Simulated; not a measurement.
**FeO (Wuestite): the effect of functional**

Crystal: FeO (Wuestite).

```
Fe O
1.0
     1.50863    0.87101    2.50267
    -1.50863    0.87101    2.50267
     0.00000   -1.74201    2.50267
Fe O
1 1
Direct
  0.00000 0.00000 0.00000
  0.50000 0.50000 0.50000
```

The cell isn't the ideal one: volume scaled by 0.98.

Alike in all runs:

* Program: an electronic-structure code
* Task: single point
* Potentials or basis: all-electron LAPW, scalar-relativistic
* Cutoff: 353 eV (chosen from the basis error)
* Basis error allowed: 0.001 eV/atom
* k mesh: 11 × 11 × 11
* Occupations: fermi-dirac, width 0.05 eV
* Spin: collinear spin, ferromagnetic start
* Starting moments: [3.0, 0.0] μB

Problem. One run gave: pressure -6.0 GPa. Which functional did it use?
A. r2SCAN
B. PBEsol
C. LDA

Solution. B.

```tsv
functional	pressure (GPa)
LDA	-13.2
PBEsol	-6.0
r2SCAN	-1.9
```

Caveats: a cell with one magnetic atom can't hold antiferromagnetic order, which such compounds often take.

Wall time of the runs with 2 atoms in the input: LDA single point, 31 s; PBEsol single point, 36 s; r2SCAN single point, 7.9 min. They ran on 2 threads of Arm Neoverse V1. This isn't a like-for-like benchmark. The hosts were shared, and the program was a development build.
